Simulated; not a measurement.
# How close does DFT come to the measured hyperfine parameters of BaBiO3?

**The experiment to reproduce.**

“NQR of barium in BaBiO3 and BaPbO3”, 2001, arxiv:cond-mat/0012429 reports, for a ceramic: NQR line of ¹³⁷Ba 18 MHz at 4.2 K. On the NQR line of ¹³⁷Ba: centre of a relatively broad line; local distortions and partial Bi-site charge disorder in the samples.

Cell of run 1: an entry of the Crystallography Open Database (COD), taken as it stands.

```cif
data_BaBiO3
_symmetry_space_group_name_H-M 'C2/m'
_symmetry_Int_Tables_number 12
_cell_length_a 10.6206
_cell_length_b 6.1322
_cell_length_c 6.1851
_cell_angle_alpha 90.000
_cell_angle_beta 125.388
_cell_angle_gamma 90.000
loop_
_atom_site_label
_atom_site_type_symbol
_atom_site_symmetry_multiplicity
_atom_site_Wyckoff_symbol
_atom_site_fract_x
_atom_site_fract_y
_atom_site_fract_z
Ba Ba 4 i 0.2490 0.0000 0.7456
Bi3 Bi 2 a 0.0000 0.0000 0.0000
Bi4 Bi 2 d 0.5000 0.0000 0.5000
O5 O 4 i 0.2611 0.0000 0.1947
O7 O 8 j 0.4645 0.7580 0.7022
```

One atom of each set is listed; the run and its k-mesh use a cell of 10 atoms with edges of 6.13, 6.13, 6.19 Å.

All runs are DFT with the program (plane waves and PAW, scalar-relativistic unless spin–orbit coupling is named, Γ-centred meshes, Fermi–Dirac smearing) in this cell.

Run 1: PBE, atoms as given; 420 eV, 9×9×9 k-points, smearing 0.05 eV.
Run 2: PBE, atoms relaxed; 420 eV, 9×9×9 k-points, smearing 0.05 eV.
Run 3: r2SCAN, at the relaxed atoms; 500 eV, 9×9×9 k-points, smearing 0.05 eV.
Run 4: PBE with spin–orbit coupling, at the relaxed atoms; 420 eV, 9×9×9 k-points, smearing 0.05 eV.
Run 5: LDA, at the relaxed atoms; 420 eV, 9×9×9 k-points, smearing 0.05 eV.

Relaxed positions (PBE, cell held):

Ba (0.2493, 0.0000, 0.7411)
Bi3 (0.0000, 0.0000, 0.0000)
Bi4 (0.5000, 0.0000, 0.5000)
O5 (0.2593, 0.0000, 0.1786)
O7 (0.4550, 0.7564, 0.6949)

¹³⁷Ba: I = 3/2, Q = 236.0 mb (Pyykkö 2018). C_Q = eQV_zz/h. Zero-field lines follow from the quadrupole Hamiltonian.

**Question.** What do the runs give for these quantities, and how close do they come?

**Answer.** 

| quantity | unit | measured | run 1 | run 2 | run 3 | run 4 | run 5 |
| --- | --- | --- | --- | --- | --- | --- | --- |
| NQR line of ¹³⁷Ba | MHz | 18 | 16.4 | 22.4 | 23.3 | 22.4 | 22.6 |

For the NQR line of ¹³⁷Ba, the closest is run 1 (-9 %), the farthest run 3 (+30 %). Runs 1 and 2 differ in the positions of the atoms alone.

The runs hold the atoms at rest, while the measurements include thermal motion.

In runs 1, 2, 3, 4, 5 the gap is small for the k-mesh or the smearing, and small gradients can still move by 0.1 × 10²¹ V/m² or more. In run 1 the atoms aren't at the calculated equilibrium (largest force 0.41 eV/Å).

Time and hardware: 5 timed runs behind this (inputs of 10 atoms) took 17 s to 2.6 min of wall time each (median 33 s), on 4 threads of Intel Xeon 6975P-C (Granite Rapids). Launch command: `dft run input.yaml --threads 4 --pin off --max-ram 10240MiB --backend cpu --events-out ev --progress --plain --runs-dir out`. The hosts were shared with other jobs. The program was a development build.
